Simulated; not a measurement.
CsO2:

```
CELL_PARAMETERS angstrom
-2.23850 2.23850 3.67500
2.23850 -2.23850 3.67500
2.23850 2.23850 -3.67500
ATOMIC_POSITIONS crystal
Cs 0.00000 0.00000 0.00000
O 0.58110 0.58110 0.00000
O 0.41890 0.41890 0.00000
```

Base run:

- Program: an electronic-structure code
- Functional: PBEsol
- Potentials or basis: built-in PAW
- Cutoff: 420 eV (not typed: the program's choice for these potentials)
- k mesh: 8 × 8 × 8
- Occupations: fermi-dirac, width 0.05 eV
- Spin: no spin polarisation

Its results: band gap on the k mesh none (metal or under the smearing width); pressure 5.4 GPa; largest force 8.608 eV/Å.

Q: The run is repeated on the same cell with these changes: functional from PBEsol to BLYP. What comes out?

A: Band gap on the k mesh none (metal or under the smearing width); pressure 8.7 GPa; largest force 9.637 eV/Å.

BLYP binds less tightly than PBEsol, so the same cell stands under more pressure.

Caveats: spin-orbit coupling is left out, which moves the levels of the heavy elements; an odd number of electrons without spin polarisation forces a metal; a magnetic or distorted state may lie lower; the PAW data sets come from PBE, with cores solved anew for the run's functional, which leaves a small shift of forces and pressure.

Wall time of the runs with 3 atoms in the input: PBEsol band structure, 4.4 s; BLYP band structure, 5.8 s. They ran on 2 threads of Arm Neoverse V2. Launch command: `dft run input.yaml --threads 2 --pin off --max-ram 5632MiB --backend cpu --events-out ev --progress --plain --runs-dir out`. This isn't a like-for-like benchmark. The hosts were shared with other jobs. The program was a development build.
